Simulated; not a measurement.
**Ca as a substitutional atom in several crystals**

Calculated with a plane-wave PAW code (scalar-relativistic, PAW set soft_2), not measured. Atoms are relaxed in small periodic supercells at the host's cell. Formation energies are those of the neutral defect, with atoms from and to the elements' standard states and no corrections; they are left out where an element with a U changes, an open 4f shell is known to end too high at times, atoms moved far or the cell holds a carrier in a band. Distances are those to the atoms of the nearest element, out to 1.25 times the shortest (mean and range); atoms of other elements can lie among them. They are left out where the atom moved off its site or the cell is too small to hold the shell. Moments under 0.05 μB aren't shown.

```csv
host,gap of the host (eV),method,host atoms,formation energy (eV),"nearest element, host → defect (Å)",notes
"Al2O3 (group 167), on Al",6.0,PBEsol,40,–,6 O: 1.92 (1.86 to 1.97) → 2.17 (2.07 to 2.27),a
"Al2O3 (group 167), on Al",5.9,PBE,40,–,6 O: 1.93 (1.87 to 1.99) → 2.19 (2.09 to 2.29),a
"MgO (group 225), on Mg",4.6,PBEsol,32,0.41,6 O: 2.11 → 2.20,–
"MgO (group 225), on Mg",4.5,PBE,54,0.47,6 O: 2.13 → 2.23,–
"ZnS (group 216), on Zn",2.1,PBEsol,32,-1.46,4 S: 2.32 → 2.60,–
"ZnS (group 216), on Zn",2.0,PBE,32,-1.54,4 S: 2.36 → 2.62,–
"GaN (group 186), on Ga",1.9,PBEsol,36,–,4 N: 1.95 → 2.21 (2.20 to 2.22),a
"GaN (group 186), on Ga",1.7,PBE,36,–,4 N: 1.97 → 2.23 (2.22 to 2.24),a
```

Notes: a, the neutral cell holds a carrier in a band of the host.

Caveats: atoms kept the symmetry of the start, so a distorted state could lie lower; small cells.

Time and hardware: 40 of the runs behind this needed 0.51 to 90 s of wall time each (median 4.9 s), on 8 threads of Arm Neoverse V1 or Arm Neoverse V2. Among them: PBE cell relaxation (4 runs, 2 to 10 atoms), 1.2 to 5.9 s each; PBEsol cell relaxation (4 runs, 2 to 10 atoms), 1.5 to 6.4 s each; PBEsol relaxation (6 runs, 32 to 40 atoms), 6.3 to 90 s each; PBE phonon run (2 runs), 18 to 54 s each. This isn't a like-for-like benchmark. The machines were shared, so the times are rough. The program was a development build.
